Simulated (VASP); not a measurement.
CrGa11As12 (a cell with a defect):

```
Cr Ga As
1.0
     0.00000    8.48055    8.48055
     5.65370    0.00000    5.65370
     5.65370    5.65370    0.00000
Cr Ga As
1 11 12
Cartesian
  0.0099 8.4752 8.4674
  2.8191 2.8245 0.0183
  8.4818 5.6367 2.8476
  5.6353 2.8321 2.8284
  5.6368 8.4561 2.8257
  8.4514 5.6389 8.4853
  8.4592 8.4740 5.6584
  5.6280 5.6551 5.6590
  5.6470 11.3006 5.6749
  8.4765 8.4834 11.2987
  8.4946 11.2939 8.4873
  5.6420 8.4789 8.4883
  1.4085 1.3863 1.4191
  4.2373 4.2560 1.4090
  4.2351 1.4134 4.2487
  7.0500 4.2360 4.2579
  1.3817 4.2230 4.2428
  4.2248 7.0534 4.2287
  4.2416 4.2150 7.0642
  7.0482 7.0581 7.0697
  1.4321 7.0492 7.0620
  4.2298 9.8913 7.0770
  4.2470 7.0583 9.9088
  7.0530 9.9004 9.8956
```

Base run:

| Item | Value |
| --- | --- |
| Program | VASP 6.6.1 |
| Functional | PBEsol |
| Potentials or basis | VASP PAW PBE potentials, release 64 (Cr_pv, Ga_d, As) |
| Cutoff | 350 eV |
| k mesh | 2 × 3 × 3 |
| Occupations | gaussian, width 0.03 eV |
| Spin | collinear spin, ferromagnetic start |
| Starting moments | [2.0, 0.0, 0.0, 0.0, 0.0, 0.0, 0.0, 0.0, 0.0, 0.0, 0.0, 0.0, 0.0, 0.0, 0.0, 0.0, 0.0, 0.0, 0.0, 0.0, 0.0, 0.0, 0.0, 0.0] μB |
| Fixed moment | 2 μB |
| Hubbard terms | Cr d U = 3 eV |

Its results: net moment 2.00 μB per cell; site moments Cr +3.47; Ga -0.02, -0.03, -0.04; As -0.12, -0.03, -0.05, -0.02, -0.11 μB; largest force 0.092 eV/Å.

**Question.** The run is repeated on the same cell with these changes: k mesh from 2 × 3 × 3 to 2 × 2 × 2; fixed moment from 2 μB to none. What comes out?

**Answer.** Net moment 3.75 μB per cell; site moments Cr +3.67; Ga +0.01, +0.02, +0.00; As -0.10, -0.09, -0.00, +0.00, -0.04 μB; largest force 0.349 eV/Å.

Caveats: some runs use coarse meshes; the PAW data sets were made with another functional, which shifts forces and pressure a little; only a ferromagnetic start was run, and an antiferromagnetic order may lie lower in energy; the U is typed as a test and isn't derived for this compound; the total moment is fixed, so each spin has its own Fermi level (some runs).

Timing: of two timed runs behind this (PBEsol+U single point; inputs of 24 atoms), the shorter took 5.7 min of wall time and the longer 10 min, on 4 MPI ranks of Intel Xeon 6975P-C (Granite Rapids). Launch command: `mpirun -np 4 vasp_std > vasp.out`. The hosts were shared, so the times are rough.
